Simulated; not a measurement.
Input and command of a plane-wave DFT calculation:

```yaml
crystal:
  lattice:
    - [3.76964, 0.0, 0.0]
    - [0.0, 3.76964, 0.0]
    - [0.0, 0.0, 3.76964]
  atoms:
    - { symbol: Mn, position: [0.5, 0.0, 0.0], spin: 4.0 }
    - { symbol: Mn, position: [0.0, 0.5, 0.0], spin: 4.0 }
    - { symbol: Mn, position: [0.0, 0.0, 0.5], spin: 4.0 }
    - { symbol: Al, position: [0.5, 0.5, 0.5] }
    - { symbol: "N", position: [0.0, 0.0, 0.0] }
basis:
  ecutwfc: 500
kpoints:
  mp_grid: { grid: [10, 10, 10] }
hamiltonian:
  xc: r2scan
scf:
  occupations: { method: gaussian, width: 0.1 }
  lower_state_search: "off"
output:
  forces: true
  stress: true
  eigenvalues: true
  populations: true
magnetization:
  spin_polarized: true
```

```bash
dft run input.yaml --threads 1 --pin off --max-ram 2560MiB --backend cpu --events-out ev --progress --plain --runs-dir out
```

Processor: Arm Neoverse V2, 1 thread, on a host shared with other jobs.

**Question.** Estimate time, memory and problem size.

**Answer.** About 49 s on 1 thread of Arm Neoverse V2, on a shared host, peak memory 0.6 GiB. It solves 39 bands at 56 k points (the mesh reduced by the symmetry that the task leaves, which can be less than the crystal's) with about 1357 plane waves, in 16 SCF iterations.
